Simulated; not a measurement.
**TiFe: how the free axis answers a strain**

TiFe, Pm-3m, a = 2.916 Å. The structure is a COD entry; whether it is the stable form wasn't checked. The program: PBEsol, PAW, 420 eV, Γ-centred 18×18×18 mesh on 2 atoms, Gaussian smearing 0.10 eV; no spin polarisation. Series: biaxial strain in the a-b plane, c and atoms relaxed; x is the strain in per cent. y is the change of c in per cent of 2.916 Å.

```
x (%) y (%)
 -3.0      ?
 -2.0   1.14
 -1.0   0.54
  0.0   0.00
  1.0  -0.50
  2.0  -0.96
  3.0  -1.41
```

Problem. Fit y = c1 x + c2 x² to the other rows, say what c1 measures, and predict the missing y.

Solution. Least squares on the rows shown. y = −0.5267 x + 0.01993 x². With no stress along c, c1 = −2C12/C11 = -0.527. At x = -3.0 the fit asked for gives 1.76 %. The run gave 1.80 %, so the fit is 0.04 % too low, 1.2 % of the span of the series, against an rms of 0.009 % on the fitted rows. The row lies outside the fitted range. With a term in x³ added, a fit to the same known rows predicts 1.81 %, so most of the miss is curvature that the known rows already hold.

Wall-clock times with 2 atoms in the input, where recorded: PBEsol single point, 5 s on one thread of Arm Neoverse V1; PBEsol cell relaxation (6 runs), 34 to 52 s each on one thread of Arm Neoverse V2. This isn't a like-for-like benchmark. The hosts were shared with other jobs. The program was a development build.
